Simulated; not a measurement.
# WO₃: what a change does to the field gradients

Base: a computed structure from the Materials Project (it need not be an observed phase) whose atoms were relaxed with PBE, the cell held.

```yaml
crystal:
  lattice:
    - [5.23658, 0.00000, 0.00000]
    - [0.00000, 5.23658, 0.00000]
    - [0.00000, 0.00000, 7.89916]
  atoms:
    - { symbol: W, position: [0.00000, 0.50000, 0.21609] }
    - { symbol: W, position: [0.00000, 0.50000, 0.71609] }
    - { symbol: W, position: [0.50000, 0.00000, 0.28391] }
    - { symbol: W, position: [0.50000, 0.00000, 0.78391] }
    - { symbol: O, position: [0.29825, 0.29825, 0.75000] }
    - { symbol: O, position: [0.79825, 0.79825, 0.25000] }
    - { symbol: O, position: [0.29825, 0.70175, 0.25000] }
    - { symbol: O, position: [0.20175, 0.20175, 0.25000] }
    - { symbol: O, position: [0.79825, 0.20175, 0.75000] }
    - { symbol: O, position: [0.70175, 0.70175, 0.75000] }
    - { symbol: O, position: [0.20175, 0.79825, 0.75000] }
    - { symbol: O, position: [0.70175, 0.29825, 0.25000] }
    - { symbol: O, position: [0.00000, 0.50000, 0.99378] }
    - { symbol: O, position: [0.50000, 0.00000, 0.50622] }
    - { symbol: O, position: [0.00000, 0.50000, 0.49378] }
    - { symbol: O, position: [0.50000, 0.00000, 0.00622] }
```

Sites (sets of like atoms) are named by element and the number of their first atom in this list.

All values are calculated (DFT, PBE, plane waves and PAW (field gradients read without the response of the frozen cores, which leaves them typically 4 to 6 % off), scalar-relativistic, 420 eV cutoff, Γ-centred 4×4×3 k-points, Fermi–Dirac smearing 0.02 eV), not measured.

(1) Variant: atom 1 (W) moved by 0.10 Å along (0.000, 0.000, 0.100) Å. What happens to the gradients (10²¹ V/m²)?

Answers

(1) 

| site | atoms | V_zz base | η base | V_zz variant | η variant |
| --- | --- | --- | --- | --- | --- |
| W1 | 1 | 17.27 | 0.00 | 23.3 | 0.00 |
| W2 | 2 | 17.27 | 0.00 | 14.27 | 0.00 |
| W3 | 3 | 17.27 | 0.00 | 18.01 | 0.00 |
| W4 | 4 | 17.27 | 0.00 | 17.28 | 0.00 |
| O5 | 5, 9, 10, 11 | 4.74 | 0.47 | 4.71 | 0.44 |
| O6 | 6, 7, 8, 12 | 4.74 | 0.47 | 4.22 | 0.38 |
| O13 | 13 | 1.83 | 0.00 | 3.37 | 0.00 |
| O14 | 14 | 1.83 | 0.00 | 1.75 | 0.00 |
| O15 | 15 | 1.83 | 0.00 | 2.49 | 0.00 |
| O16 | 16 | 1.83 | 0.00 | 1.82 | 0.00 |

The largest change of V_zz is on W1, from 17.27 to 23.3. In per cent, |V_zz| changes by -17 to +35 on W, -11 to +84 on O (all sites that start above 0.5). The number of symmetry-distinct sites goes from 3 to 10.

Without spin–orbit coupling the gradients at and beside W can be off by some per cent, at some sites by more.
For the variant: The atoms aren't relaxed after the move (largest force 4.0 eV/Å).

Run times: of two timed runs behind this (inputs of 16 atoms), the shorter took 13 s of wall time and the longer 20 s, on one thread of AMD EPYC 9R14 (Zen 4). Launch command: `dft run input.yaml --threads 1 --pin off --max-ram 3072MiB --backend cpu --events-out ev --progress --plain --runs-dir out`. The hosts were shared, so the times are rough. The program was a development build.
